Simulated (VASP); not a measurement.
An input for VASP 6.6.1 (CsI):

File run.py:

```python
from ase.calculators.vasp import Vasp
from ase.io import read
from ase.optimize import BFGSLineSearch

atoms = read('POSCAR')
calc = Vasp(
    directory='calc',
    xc='blyp',
    pp='PBE',
    setups='recommended',
    prec='Normal',
    encut=180,
    ediff=1e-06,
    ismear=0,
    sigma=0.1,
    lreal=False,
    lasph=True,
    nelm=56,
    algo='Normal',
    isif=2,
    lwave=True,
    lcharg=False,
    magmom=[[0.0, 0.0, 0.0], [0.0, 0.0, 0.0]],
    lorbit=11,
    lsorbit=True,
    gga_compat=False,
    ivdw=12,
    vdw_s6=1.0,
    vdw_s8=2.6996,
    vdw_a1=0.4298,
    vdw_a2=4.2359,
    kpts=[5, 5, 5],
    gamma=True,
)
atoms.calc = calc
opt = BFGSLineSearch(atoms, trajectory='relax.traj')
converged = opt.run(fmax=0.01, steps=30)
print('converged:', converged)

print('energy (eV):', atoms.get_potential_energy())
print('free energy (eV):', atoms.get_potential_energy(force_consistent=True))
print('forces (eV/A):')
print(atoms.get_forces())
print('stress (eV/A^3, Voigt):', atoms.get_stress())
print('Fermi level (eV):', calc.get_fermi_level())
print('cell (A, degrees):', atoms.cell.cellpar())
print('volume (A^3):', atoms.get_volume())
print('scaled positions:')
print(atoms.get_scaled_positions())
```

The input POSCAR:

```
CsI
1.0
   -0.0555480000      3.8898870000      3.9376360000
    3.9751250000      0.0115980000      3.8704890000
    3.9526170000      3.8002330000      0.0341060000
Cs I
1 1
Direct
    0.0000000000      0.0000000000      0.0000000000
    0.5000000000      0.5000000000      0.5000000000
```

Potentials or basis: VASP PAW PBE potentials, release 64 (Cs_sv, I).

Run with:

```bash
$ python run.py
```

Problem. How does this run end?

Solution. The run stopped without a result. It printed:

Output:

```text
Traceback (most recent call last):
  ...
ValueError: The truth value of an array with more than one element is ambiguous. Use a.any() or a.all()
```

The BLYP+D3(BJ) relaxation with spin-orbit coupling behind this (2 atoms in its input) lasted 4.5 s of wall time on one MPI rank of Intel Xeon Platinum 8488C (Sapphire Rapids). The host was shared, so the time is rough.
